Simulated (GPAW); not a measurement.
Runs of GPAW 26.7.0 on HfS2. Symmetry: P-3m1, No. 164, trigonal system. Conventional cell: a = 3.640 Å, b = 3.640 Å, c = 6.056 Å, α = 90.00°, β = 90.00°, γ = 120.00°. Hf (site symmetry -3m) is surrounded by 6 S at 2.54 Å. S (site symmetry 3m) is surrounded by 3 Hf at 2.54 Å. The cell is a database's computed one.

| task | level | potentials or basis | spin | cell | k mesh | cutoff (eV) | smearing | maxiter | optimizer | fmax | max steps | band path | other keys | mesh quality | gap on the mesh (eV) | pressure (GPa) | relaxed volume (Å³/atom) | largest force (eV/Å) |
| --- | --- | --- | --- | --- | --- | --- | --- | --- | --- | --- | --- | --- | --- | --- | --- | --- | --- | --- |
| relaxation of cell and atoms | mBEEF | GPAW PAW data sets (gpaw-data 1.2.1), pw | off | relaxed | 6 × 6 × 3 | 600 | fermi-dirac 0.05 eV | 150 | BFGS | 0.05 eV/Å | 40 | - | - | not flagged | 1.82 | -0.2 | 24.71 | 0.03 |
| band structure | LDA | PAW data sets generated in the run's folder for this functional, pw | off | as given | 6 × 6 × 3 | 600 | fermi-dirac 0.05 eV | 150 | - | - | - | GMKGALHA,LM,KH | - | not flagged | 1.11 | -3.9 | - | 0.21 |
| relaxation of cell and atoms | SOGGA | PAW data sets generated in the run's folder for this functional, pw | off | relaxed | 6 × 6 × 3 | 600 | fermi-dirac 0.05 eV | 150 | FIRE | 0.02 eV/Å | 40 | - | - | not flagged | 1.01 | 0.0 | 22.16 | 0.01 |
| Born charges | BLYP | PAW data sets generated in the run's folder for this functional, pw | off | atoms relaxed | 4 × 4 × 3 | 510 | fermi-dirac 0.01 eV | 150 | - | - | - | - | - | coarse | 1.20 | 4.0 | - | - |
| single point | PBE | GPAW PAW data sets (gpaw-data 1.2.1), pw | off | as given | 11 × 11 × 6 | 600 | fermi-dirac 0.05 eV | 100 | - | - | - | - | several, not listed | not flagged | 1.22 | (a) | - | 0.25 |
| band structure | AM05 | PAW data sets generated in the run's folder for this functional, pw | SOC, no magnetisation | as given | 6 × 6 × 3 | 600 | fermi-dirac 0.05 eV | 150 | - | - | - | GMKGALHA,LM,KH | - | not flagged | 1.10 | (d) | - | 0.06 |
| Born charges | PBE+D3(BJ) | GPAW PAW data sets (gpaw-data 1.2.1), newer versions, pw | off | relaxed | 4 × 4 × 3 | 510 | fermi-dirac 0.01 eV | 150 | - | - | - | - | - | coarse | 0.92 | 0.0 | - | - |
| band structure | RPBE | the program's PAW data sets (release 1.2.1) made for this functional, pw | SOC, no magnetisation | as given | 6 × 6 × 3 | 600 | fermi-dirac 0.05 eV | 150 | - | - | - | GMKGALHA,LM,KH | - | not flagged | 1.25 | 4.5 | - | 0.36 |
| electron localisation function | PBE | GPAW PAW data sets (gpaw-data 1.2.1), newer versions, pw | off | as given | 4 × 4 × 3 | 510 | fermi-dirac 0.01 eV | 150 | - | - | - | - | - | coarse | 1.25 | 2.4 | - | (b) |
| single point | HSE06 | GPAW PAW data sets (gpaw-data 1.2.1), pw | off | as given | 3 × 3 × 2 | 450 | fermi-dirac 0.05 eV | 60 | - | - | - | - | - | coarse | (c) | - | - | 0.06 |
| band structure | C09-vdW | GPAW PAW data sets (gpaw-data 1.2.1), pw | SOC, no magnetisation | as given | 6 × 6 × 3 | 600 | fermi-dirac 0.05 eV | 150 | - | - | - | GMKGALHA,LM,KH | - | not flagged | 1.12 | - | - | 0.25 |

Fill in the values left out.

(a) 2.0; (b) 0.22; (c) 2.26; (d) -0.9.

Caveats: some runs use coarse meshes; spin-orbit coupling is left out, which moves the levels of the heavy elements (some runs); an odd mesh through Γ misses points on the zone boundary, where band edges often lie (some runs); this functional lacks dispersion, which binds the layers, so the pressure and a relaxed spacing across them are unreliable (some runs); the PAW data sets were made with another functional, which shifts forces and pressure a little (some runs); the cutoff is short for stress and forces, so pressures can be off by a GPa or more (some runs); spin-orbit coupling was added after a scalar SCF, so levels and gaps hold it while energy, forces, pressure and moments don't (some runs); this program's spin-orbit splittings come out too wide for heavy elements (some runs).

A k mesh can miss the band edges, and rows without SOC leave out spin-orbit coupling on Hf.

Run times: 11 timed runs behind this (inputs of 3 atoms) took 7.7 s to 20 min of wall time each (median 91 s), on one thread of various AMD EPYC, Arm Neoverse and Intel Xeon processors. For example: RPBE band structure, 48 s; C09-vdW band structure, 63 s; LDA band structure, 66 s; AM05 band structure, 91 s; mBEEF cell relaxation, 8.5 min; HSE06 single point, 20 min. This isn't a like-for-like benchmark. The hosts were shared, so the times are rough.
